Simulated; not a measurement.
Crystal: CuTe.

```
CELL_PARAMETERS angstrom
3.15500 0.00000 0.00000
0.00000 4.09200 0.00000
0.00000 0.00000 6.95600
ATOMIC_POSITIONS crystal
Te 0.50000 0.50000 0.77870
Te 0.00000 0.00000 0.22130
Cu 0.50000 0.00000 0.54730
Cu 0.00000 0.50000 0.45270
```

Base run:

- Program: an electronic-structure code
- Functional: r2SCAN
- Potentials or basis: built-in PAW
- Cutoff: 500 eV (not typed: the program's choice for these potentials)
- k mesh: 8 × 7 × 4
- Occupations: fermi-dirac, width 0.05 eV
- Spin: no spin polarisation

Its results: band gap on the k mesh none (metal or under the smearing width); pressure -0.4 GPa; largest force 0.281 eV/Å.

Question: The run is repeated on the same cell with these changes: functional from r2SCAN to LDA; cutoff from 500 eV (not typed: the program's choice for these potentials) to 420 eV (not typed: the program's choice for these potentials). What comes out?

Answer: Band gap on the k mesh none (metal or under the smearing width); pressure -5.0 GPa; largest force 0.519 eV/Å.

Caveats: spin-orbit coupling is left out, which moves the levels of the heavy elements; the PAW data sets come from PBE, with cores solved anew for the run's functional, which leaves a small shift of forces and pressure.

Wall-clock times with 4 atoms in the input: LDA band structure, 42 s; r2SCAN band structure, 58 s. They ran on 2 threads of Intel Xeon at 2.5 GHz (Skylake/Cascade Lake). Each time covers all that its run computed. The hosts were shared with other jobs. The program was a development build.
